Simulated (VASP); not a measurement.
Ra:

```
CELL_PARAMETERS angstrom
-2.57400 2.57400 2.57400
2.57400 -2.57400 2.57400
2.57400 2.57400 -2.57400
ATOMIC_POSITIONS crystal
Ra 0.00000 0.00000 0.00000
```

* Program: VASP 6.6.1
* Task: single point
* Functional: PBE
* Potentials or basis: VASP PAW PBE potentials, release 64 (Ra_sv)
* Cutoff: 520 eV
* k mesh: 7 × 7 × 7
* Occupations: fermi-dirac, width 0.05 eV
* Spin: no spin polarisation

On this cell: pressure 0.4 GPa; band gap on the k mesh none (metal or under the smearing width).

The same run follows on a disturbed copy (cell strained at random at fixed volume):

```xyz
1
Lattice="-2.5240 2.4712 2.6039 2.5724 -2.4559 2.6370 2.6162 2.5481 -2.5886" Properties=species:S:1:pos:R:3 pbc="T T T"
Ra    0.0639    0.0421   -0.0086
```

**Question.** What changes?

**Answer.** The energy (extrapolated to zero smearing) moves by +4.1 meV/atom; pressure 0.4 GPa; band gap on the k mesh none (metal or under the smearing width).

Stress tensor (GPa, compression positive):
```
 0.35 -0.39 -0.23
-0.39  0.40 -0.05
-0.23 -0.05  0.37
```

Caveats: spin-orbit coupling is left out, which moves the levels of the heavy elements.

Timing: of two timed runs behind this (PBE single point), the shorter took 35 s of wall time and the longer 4.2 min, on one MPI rank of AMD EPYC 7R43 (Zen 3). Launch command: `mpirun -np 1 vasp_std > vasp.out`. The hosts were shared, so the times are rough.
